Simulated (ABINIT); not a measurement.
# MgSe in ABINIT: convergence with cutoff

Crystal: MgSe.

```xyz
2
Lattice="0.0000 2.7255 2.7255 2.7255 0.0000 2.7255 2.7255 2.7255 0.0000" Properties=species:S:1:pos:R:3 pbc="T T T"
Se    2.7313    2.6832    2.7022
Mg   -0.0481   -0.0144   -0.0162
```

The cell isn't the ideal one: atoms moved at random, drawn with an rms of 0.05 Å.

| Property | Result |
| --- | --- |
| Program | ABINIT 10.8.3 (patched build) |
| Task | single point |
| Functional | RPBE |
| Potentials or basis | SPMS NC PBE v1.0 |
| Cutoff | 367 eV |
| k mesh | 5 × 5 × 5 |
| Occupations | cold (ABINIT), width 0.05 eV |
| Spin | no spin polarisation |

These are the settings of the first run; the series varies cutoff, with any setting tied to it.

Hardware: 1 thread of Arm Neoverse V2 (shared host).

Task: The values tried are 13.5 Ha, 17 Ha, 20.5 Ha, 24 Ha, 29 Ha, 34 Ha, 39 Ha, 46 Ha, 54.5 Ha, loosest first. From which on does the energy stay within 1 meV/atom of the tightest run that finished?

Result: From 39 Ha on.

| cutoff | energy less the tightest run (meV/atom) | largest force (eV/Å) | gap on the mesh (eV) | SCF cycles | CPU time (s) | peak memory (GiB) |
| --- | --- | --- | --- | --- | --- | --- |
| 13.5 Ha | 61398.68 | 0.223 | 1.495 | 10 | 17 | 0.06 |
| 17 Ha | 16628.32 | 0.215 | 2.238 | 10 | 25 | 0.07 |
| 20.5 Ha | 3104.62 | 0.172 | 2.341 | 10 | 30 | 0.08 |
| 24 Ha | 315.84 | 0.170 | 2.311 | 10 | 46 | 0.08 |
| 29 Ha | 4.10 | 0.170 | 2.299 | 10 | 53 | 0.09 |
| 34 Ha | 1.23 | 0.169 | 2.299 | 10 | 70 | 0.11 |
| 39 Ha | 0.62 | 0.169 | 2.299 | 10 | 100 | 0.13 |
| 46 Ha | 0.16 | 0.169 | 2.299 | 10 | 120 | 0.15 |
| 54.5 Ha | 0.00 | 0.169 | 2.300 | 10 | 160 | 0.17 |

Against the tightest run, the largest force stays within 0.005 eV/Å from 20.5 Ha on; the gap on the mesh stays within 0.01 eV from 29 Ha on. The tightest run that finished is the yardstick and may itself not be fully converged.

Caveat, for the tightest run too: the potentials were made for another functional, which shifts forces and pressure; an odd mesh through Γ misses points on the zone boundary, where band edges often lie.
